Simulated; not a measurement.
A first try at a test of the smearing width of CaZn5, space group P6/mmm, using the program, Python API.

Contents of `POSCAR_cazn5`:
```text
CaZn5
1.0
   3.71491162    0.00000000    0.00000000
  -1.85745581    3.21720784    0.00000000
   0.00000000    0.00000000    2.93611719
Ca Zn
1 5
Direct
   0.00000000    0.00000000    0.00000000
   0.50000000    0.00000000    0.50000000
   0.50000000    0.50000000    0.50000000
   0.00000000    0.50000000    0.50000000
   0.33333333    0.66666667    0.00000000
   0.66666667    0.33333333    0.00000000
```

Script `cazn5.py`:
```python
"""How the energy of CaZn5 depends on the smearing."""

import dft as az
from ase.io import read
import matplotlib.pyplot as plt

atoms = read("POSCAR_cazn5", format="vasp")
structure = az.Crystal.from_ase(atoms)

calculation = (
    structure.calculation()
    .functional("pbesol")
    .pseudopotentials("paw")
    .basis(41 * az.Ry)
    .kpoints(length=24)  # sampling of the Brillouin zone
    .scf(max_iterations=95)
    .stress()
)

rows = []
for value in [0.5, 0.3, 0.2, 0.1]:
    report = calculation.occupations("methfessel_paxton", width=value).run(threads=1, backend="cpu").report
    rows.append((value, report["free_energy_ev"] / len(report["lattice"]["sites"]), report["n_iterations"], sum(report["stress_gpa"][i][i] for i in range(3)) / 3, report["n_kpoints"]))

print("  width (eV)   F/atom (eV)    iterations       P (GPa)      k-points")
for row in rows:
    print(f"{str(row[0]):>12s}  {row[1]:12.5f}  {row[2]:12d}  {row[3]:12.3f}  {row[4]:12d}")

# the last row is the reference
for row in rows[:-1]:
    shift = 1000 * (row[1] - rows[-1][1])
    print(f"{row[0]}: {shift:+.2f} meV/atom" + ("  (within 1 meV)" if abs(shift) < 1 else ""))
plt.figure(figsize=(4.5, 3))
plt.plot([str(row[0]) for row in rows], [1000 * (row[1] - rows[-1][1]) for row in rows], "o-")
plt.xlabel("width (eV)")
plt.ylabel("F - F(last) (meV/atom)")
plt.tight_layout()
plt.savefig("smear.png", dpi=100)
```

```console
$ python cazn5.py
  width (eV)   F/atom (eV)    iterations       P (GPa)      k-points
         0.5   -3021.66378             9       907.780            40
         0.3   -3021.66362             9       907.540            40
         0.2   -3021.66313             9       907.405            40
         0.1   -3021.66267             9       907.131            40
0.5: -1.12 meV/atom
0.3: -0.95 meV/atom  (within 1 meV)
0.2: -0.47 meV/atom  (within 1 meV)
```

The script ran to its end, but the result can't be trusted. Why?

The fault: the cell is far too small. The change:

```diff
--- POSCAR_cazn5
+++ POSCAR_cazn5
@@ -3,3 +3,3 @@
-   3.71491162    0.00000000    0.00000000
-  -1.85745581    3.21720784    0.00000000
-   0.00000000    0.00000000    2.93611719
+   5.30701660    0.00000000    0.00000000
+  -2.65350830    4.59601119    0.00000000
+   0.00000000    0.00000000    4.19445313
```

With that change:

Running `python cazn5.py` prints:
```text
  width (eV)   F/atom (eV)    iterations       P (GPa)      k-points
         0.5   -3033.26798             8        -1.261            20
         0.3   -3033.26628             8        -1.287            20
         0.2   -3033.26571             8        -1.284            20
         0.1   -3033.26428             8        -1.260            20
0.5: -3.70 meV/atom
0.3: -2.00 meV/atom
0.2: -1.42 meV/atom
```

Caveats:
- The mesh is modest for a metal, so energies can be off by several to tens of meV an atom and pressures by half a GPa or more; differences at equal mesh fare better.
- The narrowest width needs the finest mesh, so the last row is no converged reference.
- Pressure is positive in compression.
- This cell is a computed structure, which may not be the phase found in nature.
- It ran for 31 s on 1 thread of Arm Neoverse V2, on a shared host, peak memory 0.57 GiB.
